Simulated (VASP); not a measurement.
Set up this calculation in VASP 6.6.1, as the native input.

```yaml
Task: electric field gradients
Functional: PBE
Potentials_or_basis: VASP PAW PBE potentials, release 64 (H, C, N, O)
Cutoff: 520 eV
k_mesh: 4 × 4 × 5
Occupations: fermi-dirac, width 0.02 eV
Spin: no spin polarisation
Dipole_correction: no
Further_INCAR_settings: LREAL = Auto; ALGO = Normal; EDIFF = 1e-08; NBANDS = 38
```

The structure of H4CN2O lies in POSCAR:

```
H4CN2O
1.0
    5.5780000000      0.0000000000      0.0000000000
    0.0000000000      5.5780000000      0.0000000000
    0.0000000000      0.0000000000      4.6860000000
H C N O
8 2 4 2
Direct
    0.2549000000      0.7549000000      0.2851000000
    0.7549000000      0.7451000000      0.7149000000
    0.7451000000      0.2451000000      0.2851000000
    0.2451000000      0.2549000000      0.7149000000
    0.1425000000      0.6425000000      0.9648000000
    0.6425000000      0.8575000000      0.0352000000
    0.8575000000      0.3575000000      0.9648000000
    0.3575000000      0.1425000000      0.0352000000
    0.0000000000      0.5000000000      0.3282400000
    0.5000000000      0.0000000000      0.6717600000
    0.1447700000      0.6447700000      0.1785000000
    0.6447700000      0.8552300000      0.8215000000
    0.8552300000      0.3552300000      0.1785000000
    0.3552300000      0.1447700000      0.8215000000
    0.0000000000      0.5000000000      0.5962300000
    0.5000000000      0.0000000000      0.4037700000
```

The input as run:

INCAR

```
SYSTEM = H4CN2O
  ALGO = Normal
  EDIFF = 1E-8
  ENCUT = 520
  GGA = PE
  ISIF = 2
  ISMEAR = -1
  LASPH = .TRUE.
  LCHARG = .FALSE.
  LEFG = .TRUE.
  LREAL = Auto
  LWAVE = .FALSE.
  NBANDS = 38
  NELM = 80
  PREC = Accurate
  SIGMA = 0.02
```

KPOINTS

```
k-points
0
G
  4 4 5
  0 0 0
```

Potentials or basis: VASP PAW PBE potentials, release 64 (H, C, N, O).

The run is started by

```console
$ cat potpaw_PBE.64/H/POTCAR potpaw_PBE.64/C/POTCAR potpaw_PBE.64/N/POTCAR potpaw_PBE.64/O/POTCAR > POTCAR
$ mpirun -np 1 vasp_std > vasp.out
```

Results of the run:

```yaml
Pressure: 5.4 GPa
Largest_force: 1.277 eV/Å
Band_gap_on_the_k_mesh: 5.18 eV, direct
```

Caveat: the standard files for N, O and F lose accuracy on very short bonds; an odd mesh through Γ misses points on the zone boundary, where band edges often lie; forces of over 1 eV/Å show positions far from the minimum, so gaps and moduli don't describe the material at rest.

It took 2.1 min on 1 thread of Intel(R) Xeon(R) Platinum 8488C (Sapphire Rapids), on a shared host, peak memory 0.26 GiB.
